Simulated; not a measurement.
# GeS: normal modes, part 2 of 3

The task, for GeS: relax the cell and compute the harmonic modes.

DFT PBEsol, scalar-relativistic, plane waves, PAW.

## 3. The relaxation

Contents of input.yaml:

```yaml
crystal:
  lattice:
    - [1.9341189539, -5.5289978241, 0.0]
    - [1.9341189539, 5.5289978241, 0.0]
    - [0.0, 0.0, 3.86175071]
  atoms:
    - { symbol: Ge, position: [0.86169985, 0.13830015, 0.25] }
    - { symbol: Ge, position: [0.13830015, 0.86169985, 0.75] }
    - { symbol: S, position: [0.64909672, 0.35090328, 0.25] }
    - { symbol: S, position: [0.35090328, 0.64909672, 0.75] }
basis:
  ecutwfc: 420
kpoints:
  mp_grid: { grid: [10, 10, 10] }
hamiltonian:
  xc: pbesol
scf:
  occupations: { method: gaussian, width: 0.02 }
output:
  forces: true
  stress: true
  eigenvalues: true
  write_density: true
  write_potential: true
  elf: true
  volumetric_format: npy
relax:
  adjacent_minimum: "off"
  f_tol: 0.005
  max_steps: 80
  cell: { stress_tol: 0.05 }
```

Run with:

```
$ dft run input.yaml --threads 2 --pin off --max-ram 5120MiB --backend cpu --events-out ev --progress --plain --runs-dir out
```

The program printed:

```text
Warning: RAYON_NUM_THREADS=2 ignored (pool sized by the plan → 2); use --threads N
Engine: dft, x86_64-unknown-linux-gnu
Pseudopotentials: kind: paw
Pseudopotential: Ge, paw, valence charge 14, recommended cutoff 420 eV (normal), Ge.paw
Pseudopotential: S, paw, valence charge 6, recommended cutoff 420 eV (normal), S.paw
Functional definition: PBEsol
  exchange = pbesol_x
  correlation = pbesol_c
Crystal: 4 atoms, lattice volume = 82.593 Å³
Basis set: ecut = 420 eV, 1637 PW (Γ), exchange–correlation on 80×80×54 points (8 copies of the dense FFT grid, shifted against one another)
Bands: 24, of which v1, the nominal top of the filled ones, is band 20 counted from 1 (19 counted from 0)
Symmetry: 8 space group operations
Space group: Cmcm (ITA 63), of the structure as read, at distance tolerance 4.4e-5 Å
k-points: 186 of 1000
Non-local potential: Ge, projectors of the file, l = 0: 2, l = 1: 2, l = 2: 3, l = 3: 1
Non-local potential: S, projectors of the file, l = 0: 2, l = 1: 2, l = 2: 2
PAW form: soft (Blöchl's): semilocal exchange-correlation on the pseudo side does not see the compensation charge
PAW frozen core: Ge, regenerated for the run's functional, and the local potential with it (the file was generated under x = pbe(κ = 0.804, μ = 0.2195149727645171), c = pbe(β = 0.06672455060314922))
PAW frozen core: S, regenerated for the run's functional, and the local potential with it (the file was generated under x = pbe(κ = 0.804, μ = 0.2195149727645171), c = pbe(β = 0.06672455060314922))
PAW one-centre angular grid: Ge, 590 points (default); XC on 64 Gauss nodes
PAW one-centre angular grid: S, 110 points (default); XC on 64 Gauss nodes
Initial density: superposition of atomic densities (neutral atoms: chi_scale 0, normalization atom), corrected by the library's trained network
Initial wavefunctions: pseudopotential atomic-orbital guess
Functional: x = pbesol(κ = 0.804, μ = 0.12345679012345678), c = pbesol(β = 0.046)
SCF iter   1: F=—  HF=-10277.835146 eV  |F-HF|=—  |Δ(HF+E_count)|=         —  Δρ=3.92e-3  dr2=2.01e-2  ethr=1.77e-3  ⟨swp⟩=6.1  Hψ=20136  notcnv=0
preconditioner: auto → Resta (q_TF=auto, 2.418 Å⁻¹)  ε∞=3.0  [insulator: Δε(μ)=0.526 eV  Ē_g=18.117 eV  σ=0.020 eV  W_gap=1.00  n_scr=26 (ndim 8)  ℏωp=25.8 eV  f_vac=0.000  D(μ)=0.00/eV (n_scr^D=0)  ε∞_Penn≈3.0]
SCF iter   2: F=—  HF=-10277.828935 eV  |F-HF|=—  |Δ(HF+E_count)|=   6.21e-3  Δρ=1.54e-3  dr2=2.34e-3  ethr=5.03e-5  ⟨swp⟩=2.1  Hψ=7577  notcnv=0
SCF iter   3: F=—  HF=-10277.828681 eV  |F-HF|=—  |Δ(HF+E_count)|=   2.54e-4  Δρ=5.09e-4  dr2=2.02e-4  ethr=5.84e-6  ⟨swp⟩=2.0  Hψ=8894  notcnv=0
SCF iter   4: F=—  HF=-10277.828672 eV  |F-HF|=—  |Δ(HF+E_count)|=   8.93e-6  Δρ=2.23e-4  dr2=4.62e-5  ethr=5.06e-7  ⟨swp⟩=2.5  Hψ=7813  notcnv=0
SCF iter   5: F=—  HF=-10277.828696 eV  |F-HF|=—  |Δ(HF+E_count)|=   2.37e-5  Δρ=4.75e-5  dr2=1.83e-6  ethr=1.16e-7  ⟨swp⟩=2.0  Hψ=8178  notcnv=0
SCF iter   6: F=—  HF=-10277.828697 eV  |F-HF|=—  |Δ(HF+E_count)|=   1.02e-6  Δρ=1.21e-5  dr2=1.15e-7  ethr=4.59e-9  ⟨swp⟩=3.0  Hψ=8184  notcnv=0
SCF iter   7: F=-10277.828697 eV  HF=-10277.828697 eV  |F-HF|=1.47e-9  |Δ(HF+E_count)|=   6.94e-8  Δρ=3.00e-6  dr2=4.89e-9  ethr=2.50e-10  ⟨swp⟩=7.9  Hψ=25864  notcnv=0
SCF 1 converged in 7 iterations: F = -10277.828697 eV  dr2 = 4.89e-9
relax step   1: F+E_penalty+E_count = -10277.82869704 eV  Δ(F+E_penalty+E_count) = +0.000e0 eV  max|allowed force component| = 1.651e-1 eV/Å  Δτ_max = 0.0000 Å  P = -1.810 GPa  Ω = 82.593 Å³  (7 SCF iters, dr2 threshold 1.00e-7 eV, accepted)
Crystal: 4 atoms, lattice volume = 76.147 Å³
Basis set: ecut = 420 eV, 1491 PW (Γ), exchange–correlation on 80×80×54 points (8 copies of the dense FFT grid, shifted against one another)
Initial density: handed on by an earlier stage of this run
Initial wavefunctions: those handed on with the density
iter 1 solved again at ethr=2.22e-5 eV; its pass at ethr=3.10e-3 eV (dr2=8.88e-3 eV) is discarded
SCF iter   1: F=—  HF=-10277.879845 eV  |F-HF|=—  |Δ(HF+E_count)|=         —  Δρ=3.24e-3  dr2=9.24e-3  ethr=2.22e-5  ⟨swp⟩=1.6  Hψ=24781  notcnv=0
preconditioner: auto → Resta (q_TF=auto, 2.451 Å⁻¹)  ε∞=3.2  [insulator: Δε(μ)=0.311 eV  Ē_g=18.285 eV  σ=0.020 eV  W_gap=1.00  n_scr=26 (ndim 8)  ℏωp=26.9 eV  f_vac=0.000  D(μ)=0.00/eV (n_scr^D=0)  ε∞_Penn≈3.2]
SCF iter   2: F=—  HF=-10277.878176 eV  |F-HF|=—  |Δ(HF+E_count)|=   1.67e-3  Δρ=1.70e-3  dr2=1.62e-3  ethr=2.22e-5  ⟨swp⟩=2.0  Hψ=6395  notcnv=0
SCF iter   3: F=—  HF=-10277.877928 eV  |F-HF|=—  |Δ(HF+E_count)|=   2.48e-4  Δρ=3.43e-4  dr2=7.48e-5  ethr=4.05e-6  ⟨swp⟩=2.0  Hψ=5844  notcnv=0
SCF iter   4: F=—  HF=-10277.877928 eV  |F-HF|=—  |Δ(HF+E_count)|=   3.85e-7  Δρ=6.43e-5  dr2=2.88e-6  ethr=1.87e-7  ⟨swp⟩=2.7  Hψ=7862  notcnv=0
SCF iter   5: F=—  HF=-10277.877929 eV  |F-HF|=—  |Δ(HF+E_count)|=   1.49e-7  Δρ=2.85e-5  dr2=3.97e-7  ethr=1.00e-9  ⟨swp⟩=9.5  Hψ=39433  notcnv=0
SCF iter   6: F=-10277.877928 eV  HF=-10277.877928 eV  |F-HF|=1.39e-8  |Δ(HF+E_count)|=   2.18e-7  Δρ=7.68e-6  dr2=3.98e-8  ethr=9.94e-10  ⟨swp⟩=8.8  Hψ=33112  notcnv=0
SCF 2 converged in 6 iterations: F = -10277.877928 eV  dr2 = 3.98e-8
  Residual-converged pass: ⟨swp⟩=1.0  Hψ=5209  notcnv=0  max |occ|·‖R‖ = 7.0e-9 eV (tolerance 1.0e-8 eV)  dr2=3.98e-8  dr2_onsite=1.57e-8  max |Δocc| = 1.0e-40
relax step   2: F+E_penalty+E_count = -10277.87792840 eV  Δ(F+E_penalty+E_count) = -4.923e-2 eV  max|allowed force component| = 1.694e-1 eV/Å  Δτ_max = 0.0712 Å  P = +0.653 GPa  Ω = 76.147 Å³  energy of the carried Pulay correction = +7.266e-4 eV  (6 SCF iters, dr2 threshold 4.00e-7 eV, accepted)
Crystal: 4 atoms, lattice volume = 76.487 Å³
Basis set: ecut = 420 eV, 1507 PW (Γ), exchange–correlation on 80×80×54 points (8 copies of the dense FFT grid, shifted against one another)
iter 1 solved again at ethr=2.34e-6 eV; its pass at ethr=3.10e-3 eV (dr2=9.37e-4 eV) is discarded
SCF iter   1: F=—  HF=-10277.882142 eV  |F-HF|=—  |Δ(HF+E_count)|=         —  Δρ=1.24e-3  dr2=9.55e-4  ethr=2.34e-6  ⟨swp⟩=3.0  Hψ=24866  notcnv=0
preconditioner: auto → Resta (q_TF=auto, 2.449 Å⁻¹)  ε∞=3.2  [insulator: Δε(μ)=0.255 eV  Ē_g=18.259 eV  σ=0.020 eV  W_gap=1.00  n_scr=26 (ndim 8)  ℏωp=26.9 eV  f_vac=0.000  D(μ)=0.00/eV (n_scr^D=0)  ε∞_Penn≈3.2]
SCF iter   2: F=—  HF=-10277.881944 eV  |F-HF|=—  |Δ(HF+E_count)|=   1.98e-4  Δρ=6.37e-4  dr2=1.69e-4  ethr=2.34e-6  ⟨swp⟩=2.0  Hψ=5738  notcnv=0
SCF iter   3: F=—  HF=-10277.881916 eV  |F-HF|=—  |Δ(HF+E_count)|=   2.86e-5  Δρ=1.48e-4  dr2=1.32e-5  ethr=4.22e-7  ⟨swp⟩=2.3  Hψ=8213  notcnv=0
SCF iter   4: F=—  HF=-10277.881912 eV  |F-HF|=—  |Δ(HF+E_count)|=   3.61e-6  Δρ=3.67e-5  dr2=7.83e-7  ethr=3.29e-8  ⟨swp⟩=2.0  Hψ=8184  notcnv=0
SCF iter   5: F=-10277.881912 eV  HF=-10277.881912 eV  |F-HF|=2.65e-8  |Δ(HF+E_count)|=   4.80e-7  Δρ=1.14e-5  dr2=5.32e-8  ethr=1.00e-9  ⟨swp⟩=9.0  Hψ=36533  notcnv=0
SCF 3 converged in 5 iterations: F = -10277.881912 eV  dr2 = 5.32e-8
relax step   3: F+E_penalty+E_count = -10277.88191180 eV  Δ(F+E_penalty+E_count) = -3.983e-3 eV  max|allowed force component| = 6.106e-2 eV/Å  Δτ_max = 0.0200 Å  P = +0.070 GPa  Ω = 76.487 Å³  energy of the carried Pulay correction = +6.869e-4 eV  (5 SCF iters, dr2 threshold 4.00e-7 eV, accepted)
Crystal: 4 atoms, lattice volume = 76.274 Å³
iter 1 solved again at ethr=6.73e-7 eV; its pass at ethr=3.10e-3 eV (dr2=2.69e-4 eV) is discarded
SCF iter   1: F=—  HF=-10277.882716 eV  |F-HF|=—  |Δ(HF+E_count)|=         —  Δρ=6.60e-4  dr2=2.84e-4  ethr=6.73e-7  ⟨swp⟩=2.0  Hψ=23756  notcnv=0
preconditioner: auto → Resta (q_TF=auto, 2.450 Å⁻¹)  ε∞=3.2  [insulator: Δε(μ)=0.184 eV  Ē_g=18.264 eV  σ=0.020 eV  W_gap=1.00  n_scr=26 (ndim 8)  ℏωp=26.9 eV  f_vac=0.000  D(μ)=0.00/eV (n_scr^D=0)  ε∞_Penn≈3.2]
SCF iter   2: F=—  HF=-10277.882660 eV  |F-HF|=—  |Δ(HF+E_count)|=   5.62e-5  Δρ=3.30e-4  dr2=4.01e-5  ethr=6.73e-7  ⟨swp⟩=2.0  Hψ=5755  notcnv=0
SCF iter   3: F=—  HF=-10277.882656 eV  |F-HF|=—  |Δ(HF+E_count)|=   4.77e-6  Δρ=8.44e-5  dr2=3.35e-6  ethr=1.00e-7  ⟨swp⟩=2.8  Hψ=8111  notcnv=0
SCF iter   4: F=—  HF=-10277.882655 eV  |F-HF|=—  |Δ(HF+E_count)|=   4.10e-7  Δρ=2.19e-5  dr2=2.42e-7  ethr=1.00e-9  ⟨swp⟩=9.6  Hψ=39702  notcnv=0
SCF iter   5: F=-10277.882655 eV  HF=-10277.882655 eV  |F-HF|=3.55e-9  |Δ(HF+E_count)|=   1.94e-7  Δρ=6.34e-6  dr2=1.69e-8  ethr=6.05e-10  ⟨swp⟩=7.8  Hψ=28026  notcnv=0
SCF 4 converged in 5 iterations: F = -10277.882655 eV  dr2 = 1.69e-8
relax step   4: F+E_penalty+E_count = -10277.88265494 eV  Δ(F+E_penalty+E_count) = -7.431e-4 eV  max|allowed force component| = 1.106e-2 eV/Å  Δτ_max = 0.0124 Å  P = +0.030 GPa  Ω = 76.274 Å³  energy of the carried Pulay correction = +7.118e-4 eV  (5 SCF iters, dr2 threshold 4.00e-7 eV, accepted)
Crystal: 4 atoms, lattice volume = 76.326 Å³
iter 1 solved again at ethr=4.08e-8 eV; its pass at ethr=3.10e-3 eV (dr2=1.63e-5 eV) is discarded
SCF iter   1: F=—  HF=-10277.882675 eV  |F-HF|=—  |Δ(HF+E_count)|=         —  Δρ=1.36e-4  dr2=1.57e-5  ethr=4.08e-8  ⟨swp⟩=2.0  Hψ=23236  notcnv=0
preconditioner: auto → Resta (q_TF=auto, 2.450 Å⁻¹)  ε∞=3.2  [insulator: Δε(μ)=0.191 eV  Ē_g=18.269 eV  σ=0.020 eV  W_gap=1.00  n_scr=26 (ndim 8)  ℏωp=26.9 eV  f_vac=0.000  D(μ)=0.00/eV (n_scr^D=0)  ε∞_Penn≈3.2]
SCF iter   2: F=—  HF=-10277.882671 eV  |F-HF|=—  |Δ(HF+E_count)|=   3.91e-6  Δρ=6.88e-5  dr2=3.25e-6  ethr=3.93e-8  ⟨swp⟩=1.9  Hψ=4955  notcnv=0
SCF iter   3: F=—  HF=-10277.882670 eV  |F-HF|=—  |Δ(HF+E_count)|=   9.55e-7  Δρ=1.30e-5  dr2=1.60e-7  ethr=8.12e-9  ⟨swp⟩=2.4  Hψ=5849  notcnv=0
SCF iter   4: F=-10277.882670 eV  HF=-10277.882670 eV  |F-HF|=1.44e-8  |Δ(HF+E_count)|=   5.28e-8  Δρ=3.40e-6  dr2=7.22e-9  ethr=7.21e-11  ⟨swp⟩=7.8  Hψ=27859  notcnv=0
SCF 5 converged in 4 iterations: F = -10277.882670 eV  dr2 = 7.22e-9
relax step   5: F+E_penalty+E_count = -10277.88266976 eV  Δ(F+E_penalty+E_count) = -1.483e-5 eV  max|allowed force component| = 1.076e-4 eV/Å  Δτ_max = 0.0014 Å  P = -0.011 GPa  Ω = 76.326 Å³  energy of the carried Pulay correction = +7.057e-4 eV  (4 SCF iters, dr2 threshold 2.88e-8 eV, accepted)
Initial wavefunctions: pseudopotential atomic-orbital guess (no wavefunctions were taken with the density)
iter 1 solved again at ethr=1.30e-7 eV; its pass at ethr=3.10e-3 eV (dr2=5.20e-5 eV) is discarded
SCF iter   1: F=—  HF=-10277.881897 eV  |F-HF|=—  |Δ(HF+E_count)|=         —  Δρ=4.45e-5  dr2=3.74e-7  ethr=1.30e-7  ⟨swp⟩=3.0  Hψ=30323  notcnv=0
preconditioner: auto → Resta (q_TF=auto, 2.450 Å⁻¹)  ε∞=3.2  [insulator: Δε(μ)=0.190 eV  Ē_g=18.268 eV  σ=0.020 eV  W_gap=1.00  n_scr=26 (ndim 8)  ℏωp=26.9 eV  f_vac=0.000  D(μ)=0.00/eV (n_scr^D=0)  ε∞_Penn≈3.2]
SCF iter   2: F=—  HF=-10277.881896 eV  |F-HF|=—  |Δ(HF+E_count)|=   1.22e-6  Δρ=3.69e-5  dr2=4.43e-7  ethr=9.36e-10  ⟨swp⟩=2.0  Hψ=8184  notcnv=0
SCF iter   3: F=—  HF=-10277.881896 eV  |F-HF|=—  |Δ(HF+E_count)|=   1.16e-7  Δρ=1.12e-5  dr2=3.83e-8  ethr=9.36e-10  ⟨swp⟩=3.0  Hψ=8642  notcnv=0
SCF iter   4: F=—  HF=-10277.881896 eV  |F-HF|=—  |Δ(HF+E_count)|=   1.90e-8  Δρ=1.42e-6  dr2=8.70e-10  ethr=9.58e-11  ⟨swp⟩=2.9  Hψ=8165  notcnv=0
SCF iter   5: F=—  HF=-10277.881896 eV  |F-HF|=—  |Δ(HF+E_count)|=  3.38e-10  Δρ=3.43e-7  dr2=5.52e-11  ethr=2.18e-12  ⟨swp⟩=2.0  Hψ=8160  notcnv=0
SCF iter   6: F=-10277.881896 eV  HF=-10277.881896 eV  |F-HF|=3.64e-12  |Δ(HF+E_count)|=  9.46e-11  Δρ=5.53e-8  dr2=1.18e-12  ethr=1.00e-12  ⟨swp⟩=5.1  Hψ=19791  notcnv=0
SCF 6 converged in 6 iterations: F = -10277.881896 eV  dr2 = 1.18e-12
relax step   6: F+E_penalty+E_count = -10277.88189589 eV  Δ(F+E_penalty+E_count) = +7.739e-4 eV  max|allowed force component| = 5.584e-5 eV/Å  Δτ_max = 0.0000 Å  P = -0.006 GPa  Ω = 76.326 Å³  stress off target by 1.47e-2 GPa  SCF on the basis re-selected at this cell (its energy is not comparable with the rows above)  (6 SCF iters)
basis re-selected at this cell: Δ(F+E_penalty+E_count) = +7.739e-4 eV, ΔP = +0.004 GPa vs the last step (what re-selecting the basis moved, of the pressure what is left beyond the Pulay correction that the steps carried, after the strain that the cell walked since its last selection, with what the two solves' SCF thresholds leave and, on support functions, any second-order correction that the steps lacked; it is no measure of the basis error at this ecutwfc). This SCF's stress stands 1.47e-2 GPa from its target on what of the cell is left free (relax.cell.stress_tol is 5.00e-2 GPa) and its largest allowed force component is 5.58e-5 eV/Å (relax.f_tol is 5.00e-3 eV/Å): within both
SCF converged after 6 iterations
Free energy (F): -10277.881896 eV
Harris-Foulkes:  -10277.881896 eV  (|F-HF|=3.64e-12)
Internal energy: -10277.881896 eV  (E = F + TS)
E sigma→0 (E₀):  -10277.881896 eV
Fermi energy:    8.788395 eV
--- Per-component energies (eV) ---
  E_band       = -267.272966
  E_kinetic    = 432.582907
  E_local      = -4953.482877  (includes V_loc(G=0)·N_el)
  E_nonlocal   = 888.640275
  E_hartree    = 2142.894178
  E_xc         = -342.250697
  E_vxc        = -303.913394  (∫ρ·V_xc dr)
  E_paw        = -5115.999991  (= ΣΔE_a)
  E_vpaw       = -616.888879  (= ΣTr[D̂ρ^β])
  E_aug_tail   = 0.000657  (compensation charges beyond the density's cutoff)
  E_ewald      = -3332.226120
  E_core_change = 1.959771  (= ΣΔE_core)
  E_smearing   = -0.000000  (= −TS)
  E_closure    = -0.000000  (closes the sum)
  Σ components = -10277.881896   (vs F -10277.881896, Δ=0.00e0)
--- Forces (eV/Å), atoms counted from 1 ---
  atom   1  Ge     0.00000000    -0.00000930    -0.00000000
  atom   2  Ge     0.00000000     0.00000930     0.00000000
  atom   3  S     -0.00000000    -0.00005584     0.00000000
  atom   4  S      0.00000000     0.00005584    -0.00000000
  max |Σ_I F_I| component: 0.00e0 eV/Å
--- Stress (GPa, compression-positive) ---
       -0.005830       0.000000       0.000000
        0.000000      -0.014731       0.000000
        0.000000       0.000000       0.001909
  P = ⅓ Tr σ = -0.0062 GPa (-0.062 kbar)
--- Band table (eV; the first three rows and the last of 186) ---
  k-point 0: bands = ["-16.0336", "-16.0309", "-16.0291", "-16.0269", "-15.9968", "-15.9920", "-15.9820", "-15.9804", "-15.9766", "-15.9642", "-6.4075", "-3.7501", "1.5301", "2.3831", "3.6059", "4.3554", "4.7345", "5.8838", "6.6663", "7.9742", "12.0053", "13.1304", "13.2677", "13.7868"]
  k-point 1: bands = ["-16.0328", "-16.0304", "-16.0296", "-16.0276", "-15.9965", "-15.9912", "-15.9820", "-15.9802", "-15.9766", "-15.9650", "-6.3292", "-3.7422", "1.2215", "2.4678", "3.3147", "4.5900", "4.8211", "5.9571", "6.8278", "7.8662", "12.1963", "12.6063", "13.0506", "13.5407"]
  k-point 2: bands = ["-16.0308", "-16.0308", "-16.0291", "-16.0291", "-15.9956", "-15.9888", "-15.9822", "-15.9796", "-15.9766", "-15.9673", "-6.0982", "-3.7525", "0.6178", "2.6092", "2.7298", "5.0124", "5.0753", "6.1611", "7.2145", "7.5758", "11.5619", "11.9375", "12.1276", "12.8287"]
  k-point 185: bands = ["-16.0328", "-16.0328", "-16.0257", "-16.0257", "-15.9925", "-15.9925", "-15.9780", "-15.9780", "-15.9728", "-15.9728", "-4.5503", "-4.5503", "-0.5222", "-0.5222", "6.2403", "6.2403", "6.4987", "6.4987", "7.6491", "7.6491", "10.6267", "10.6267", "10.6388", "10.6388"]
--- Relaxed structure (5 steps of the walk, 5 accepted, 1 SCFs on fresh bases) ---
  F+E_penalty+E_count = -10277.88189589 eV   max|allowed force component| = 5.584e-5 eV/Å   (the final SCF, on the basis selected at the relaxed cell)
  cell:  # Å, volume = 76.3258 Å³
    - [1.9058970361137773, -5.27561729330985, 3.815528587544565e-33]
    - [1.9058970361137773, 5.27561729330985, -7.921194690228394e-33]
    - [-4.0987807278067664e-33, -4.0987807278067664e-33, 3.7954983479381394]
  atoms:
    - { symbol: Ge, position: [0.8694386642492322, 0.13056133575076767, 0.25] }
    - { symbol: Ge, position: [0.13056133575076767, 0.8694386642492322, 0.7500000000000001] }
    - { symbol: S, position: [0.6440812968771263, 0.35591870312287355, 0.25] }
    - { symbol: S, position: [0.35591870312287355, 0.6440812968771263, 0.7500000000000001] }
```

It took 74 s on 2 threads of Intel Xeon Platinum 8259CL at 2.50GHz (Skylake/Cascade Lake), shared host; peak memory 0.67 GiB.

The steps of the relaxation:

```csv
step,E - E(step 1) (eV/cell),largest force component (eV/Å),pressure (GPa),volume (Å³)
1,0.0000,0.1651,-1.81,82.59
2,-0.0492,0.1694,0.65,76.15
3,-0.0532,0.0611,0.07,76.49
4,-0.0540,0.0111,0.03,76.27
5,-0.0540,0.0001,-0.01,76.33
6,-0.0532,0.0001,-0.01,76.33
```

Step 1 is the start. Step 6 repeats the geometry before it on a plane-wave basis chosen anew for that cell, so its energy need not be comparable with the rows above.

Lengths and angles in the start's conventional setting:

|  | before | after | change |
| --- | --- | --- | --- |
| a (Å) | 3.868 | 3.812 | -1.5 % |
| b (Å) | 11.058 | 10.551 | -4.6 % |
| c (Å) | 3.862 | 3.795 | -1.7 % |
| volume (Å³/atom) | 20.65 | 19.08 | -7.6 % |
| shortest distance (Å) | 2.351 | 2.378 | +1.1 % |
| space group (0.01 Å) | Cmcm | Cmcm | same |

Forces and stress were held to the start's 8 operations: a distortion of lower symmetry was not tested.

The maps below are laid out on this run's own conventional cell (a, b, c = 3.812, 10.551, 3.795 Å).

Density in a lattice plane of the grid's cell (edges 10.55 and 3.80 Å, at 0.000 of the third edge), which holds Ge and S.

Ten even steps from ' ' (0.04 e/Å³) to '@' (46.83 e/Å³):
```
                                          ..    
                                        ::@@..  
                                          ..    
                                                
      ..                                        
    ..@@::                                      
      ..                                        
                                                
```
Columns run along the first of these edges and rows up along the second, over one cell in 24 and 8 even steps from the bottom left corner. Atoms in the plane (fractional): Ge at (0.13, 0.25), Ge at (0.87, 0.75), S at (0.36, 0.25), S at (0.64, 0.75).

ELF in the same plane.

Ten even steps from ' ' (0.03) to '@' (0.86):
```
--  ......    ..----..  ..%%@@####@@##--::..==**
++                      ::@@@@    @@%%==    ::**
--  ......    ..----..  ..%%@@####@@##--::..==**
..==++==--::--##@@@@%%--  --%%@@@@##--::--==++==
--**==..::--##@@####@@%%..  ..----..    ......  
++**::    ==%%@@    @@@@::                      
--**==..::--##@@####@@%%..  ..----..    ......  
..==++==--::--##@@@@%%--  --%%@@@@##--::--==++==
```
Columns run along the first of these edges and rows up along the second, over one cell in 24 and 8 even steps from the bottom left corner. Atoms in the plane (fractional): Ge at (0.13, 0.25), Ge at (0.87, 0.75), S at (0.36, 0.25), S at (0.64, 0.75).

Both are smooth fields of the valence electrons: close to the nuclei they are not physical.

Maxima of ELF outside the ion cores: 0.88 in the shell around S, 0.8 Å from S; 0.65 beside Ge, off the lines to its neighbours, 1.2 Å from Ge.

(Part 2 of 3 ends here.)
